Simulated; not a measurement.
The system is TePd.

```
Te Pd
1.0
     4.15210    0.00000    0.00000
    -2.07605    3.59582    0.00000
     0.00000    0.00000    5.67190
Te Pd
2 2
Direct
  0.66667 0.33333 0.75000
  0.33333 0.66667 0.25000
  0.00000 0.00000 0.50000
  0.00000 0.00000 0.00000
```

| Quantity | Value |
| --- | --- |
| Program | unnamed code |
| Task | single point |
| Functional | PBE |
| Potentials or basis | all-electron LAPW, scalar-relativistic |
| Cutoff | 256 eV (chosen from the basis error) |
| Basis error allowed | 0.001 eV/atom |
| k mesh | 7 × 7 × 5 |
| Occupations | fermi-dirac, width 0.05 eV |
| Spin | no spin polarisation |

On this cell: pressure 4.6 GPa; largest force under 0.003 eV/Å; band gap on the k mesh none (metal or under the smearing width).

The same run follows on a disturbed copy (atoms moved at random, drawn with an rms of 0.05 Å):

```
Te Pd
1.0
     4.15210    0.00000    0.00000
    -2.07605    3.59582    0.00000
     0.00000    0.00000    5.67190
Te Pd
2 2
Direct
  0.66944 0.33727 0.74893
  0.33547 0.66746 0.24351
  0.01528 0.01172 0.50876
  0.98641 0.00465 0.00052
```

Question: What changes?

Answer: The energy (extrapolated to zero smearing) moves by +6.9 meV/atom; pressure 4.9 GPa; largest force 0.468 eV/Å; band gap on the k mesh none (metal or under the smearing width).

Forces on the atoms (eV/Å):
```
Te  -0.041  0.084  0.036
Te  -0.134  0.084  0.261
Pd  -0.064 -0.114 -0.449
Pd   0.239 -0.054  0.152
```

Stress tensor (GPa, compression positive):
```
 5.11  0.20  0.01
 0.20  4.97 -0.01
 0.01 -0.01  4.54
```

Of two timed runs behind this (PBE single point; inputs of 4 atoms), the shorter took 9.2 s of wall time and the longer 4.2 min, on 2 threads of Intel Xeon 6975P-C (Granite Rapids) or Intel Xeon at 2.5 GHz (Skylake/Cascade Lake). Launch command: `dft run input.yaml --threads 2 --pin off --max-ram 6144MiB --backend cpu --events-out ev --progress --plain --runs-dir out`. The hosts were shared with other jobs. The program was a development build.
